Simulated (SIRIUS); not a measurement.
**TlBr under changes of volume**

One of the cells (32.153 Å³/atom); the others are scaled copies at fixed shape and fractional positions:

```
Tl Br
1.0
     4.00636    0.00000    0.00000
     0.00000    4.00636    0.00000
     0.00000    0.00000    4.00636
Tl Br
1 1
Direct
  0.00000 0.00000 0.00000
  0.50000 0.50000 0.50000
```

* Program: SIRIUS 7.10.0
* Functional: PBEsol
* Potentials or basis: PseudoDojo 0.4.1 PBEsol standard (scalar relativistic)
* Cutoff: 849 eV
* Density cutoff: 3397 eV
* k mesh: 7 × 7 × 7
* Occupations: fermi-dirac, width 0.05 eV
* Spin: no spin polarisation

| volume (Å³/atom) | energy over the lowest point (meV/atom) | pressure (GPa) | gap on the mesh (eV) |
| --- | --- | --- | --- |
| 29.631 | 0.06 | 0.3 | 2.11 |
| 30.262 | 0.00 | -0.3 | 2.14 |
| 30.892 | ? | ? | ? |
| 32.153 | 11.46 | -1.6 | 2.22 |
| 32.783 | 18.39 | -1.9 | 2.25 |
| 33.414 | 26.55 | -2.2 | 2.27 |

Q: What does the run at 30.892 Å³/atom give?

A: Energy over the lowest point 2.05 meV/atom; pressure -0.8 GPa; gap on the mesh 2.17 eV.

Worked out: A Birch-Murnaghan fit of order 3 (a polynomial in V^(-2/3)) to the other rows has its minimum at 29.96 Å³/atom with B0 = V·E''(V) = 27 GPa and B' = 5.3. It gives 2.05 meV/atom at 30.892 Å³/atom, against the run's 2.05, and -dE/dV = -0.8 GPa, against -0.8. A straight line through the other rows of the gap, of slope 1.34 eV per unit of ln V, gives 2.17 eV, against the run's 2.17.

Energies are extrapolated to zero smearing.

Caveats: spin-orbit coupling is left out, which as a rule narrows the gap of such compounds by several tenths of an eV; an odd mesh through Γ misses points on the zone boundary, where band edges often lie.

Run times: 6 timed runs behind this (PBEsol single point; inputs of 2 atoms) needed 21 to 30 s of wall time each (median 26 s), on one thread of Arm Neoverse V2. The hosts were shared with other jobs, which can slow a run.
